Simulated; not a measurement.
# LuAu: a single-point run

Wanted: a converged single-point run for LuAu, and a check of what comes out. The structure is shown as the input types it.

Computed with an electronic-structure code (Kohn-Sham DFT, with the functional, basis and potentials that each input names (as first typed), unless a step's input says otherwise).

## Step 1: The system as given

The structure is cubic, space group Pm-3m (No. 221). Conventional cell: a = 3.497 Å, b = 3.497 Å, c = 3.497 Å, α = 90.00°, β = 90.00°, γ = 90.00°. Lu (site symmetry m-3m) has 8 Au at 3.03 Å as nearest neighbours. Around Au (site symmetry m-3m) lie 8 Lu at 3.03 Å.

Structure file:

```
CELL_PARAMETERS angstrom
3.49665 0.00000 0.00000
0.00000 3.49665 0.00000
0.00000 0.00000 3.49665
ATOMIC_POSITIONS crystal
Lu 0.50000 0.50000 0.50000
Au 0.00000 0.00000 0.00000
```

## Step 2: The run

The input, input.yaml:

```yaml
crystal:
  lattice:
    - [3.49664842, 0.0, 0.0]
    - [0.0, 3.49664842, 0.0]
    - [0.0, 0.0, 3.49664842]
  atoms:
    - { symbol: Lu, position: [0.5, 0.5, 0.5] }
    - { symbol: Au, position: [0.0, 0.0, 0.0] }
kpoints:
  mp_grid: { grid: [12, 12, 12] }
  band_path:
    path:
      - [0.0, 0.0, 0.0]
      - [0.0, 0.5, 0.0]
      - [0.5, 0.5, 0.0]
      - [0.0, 0.0, 0.0]
      - [0.5, 0.5, 0.5]
      - [0.0, 0.5, 0.0]
      - [0.5, 0.5, 0.5]
      - [0.5, 0.5, 0.0]
    npoints: 5
scf:
  occupations: { method: fermi_dirac, width: 0.05 }
  max_iter: 100
hamiltonian:
  xc: lda
  pseudopotentials: { kind: paw }
  hubbard: { sites: [{ species: Au, l: d, u_eff: 20.0 }] }
output:
  forces: true
  stress: true
  eigenvalues: true
  efg: { contact_densities: true }
```

On the command line:

```
$ dft run input.yaml --threads 1 --pin off --max-ram 2048MiB --backend cpu --events-out ev --progress --plain --runs-dir out
```

Q: Will this input give a usable result? If not, why, and what should change?

The program finished normally, with warnings (filled band counts differ across k points, gradients without spin orbit). That alone doesn't make the input a sound one.

Look at the input: hamiltonian.hubbard.sites is [{species: Au, l: d, u_eff: 20.0}]. The U is far outside the few eV that correlated shells need; it reshapes the shell's occupations.

To check: delete hamiltonian.hubbard.sites.

Of two timed runs behind this (inputs of 2 atoms), the shorter took 16 s of wall time and the longer 27 s, on one thread of Arm Neoverse V1. The hosts were shared, so the times are rough. The program was a development build.
